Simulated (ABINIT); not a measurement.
The system is LaTe.

```xyz
2
Lattice="0.0000 3.2180 3.2180 3.2180 0.0000 3.2180 3.2180 3.2180 0.0000" Properties=species:S:1:pos:R:3 pbc="T T T"
La    0.0000    0.0000    0.0000
Te    3.2180    3.2180    3.2180
```

Base run:

| Property | Result |
| --- | --- |
| Program | ABINIT 10.8.3 (patched build) |
| Functional | SOGGA |
| Potentials or basis | JTH PAW PBE v2.0 |
| Cutoff | 544 eV |
| k mesh | 7 × 7 × 7 |
| Occupations | fermi-dirac, width 0.05 eV |
| Spin | no spin polarisation |

Its results: band gap on the k mesh none (metal or under the smearing width); pressure -2.0 GPa.

**Question.** After a change of settings the same cell gave: band gap on the k mesh none (metal or under the smearing width); pressure 5.1 GPa. Which change was it?
A. functional from SOGGA to PBEsol; k mesh from 7 × 7 × 7 to 6 × 6 × 6
B. functional from SOGGA to BLYP
C. functional from SOGGA to PBE
D. functional from SOGGA to PBEsol; k mesh from 7 × 7 × 7 to 3 × 3 × 3

**Answer.** B.

BLYP binds less tightly than SOGGA, so the same cell stands under more pressure.

Caveats: the PAW data sets were made with another functional, which shifts forces and pressure a little; spin-orbit coupling is left out, which moves the levels of the heavy elements.

Cost: 12 timed runs behind this (inputs of 2 atoms) took 6.5 s to 1.7 min of wall time each (median 71 s), on one thread of Arm Neoverse V2. Of these: PBE single point (2 runs), 6.5 to 15 s each; PBEsol single point (3 runs), 9 to 18 s each; BLYP band structure, 72 s; SOGGA band structure, 76 s; PBE band structure, 1.7 min. Each time covers all that its run computed. The hosts were shared with other jobs.
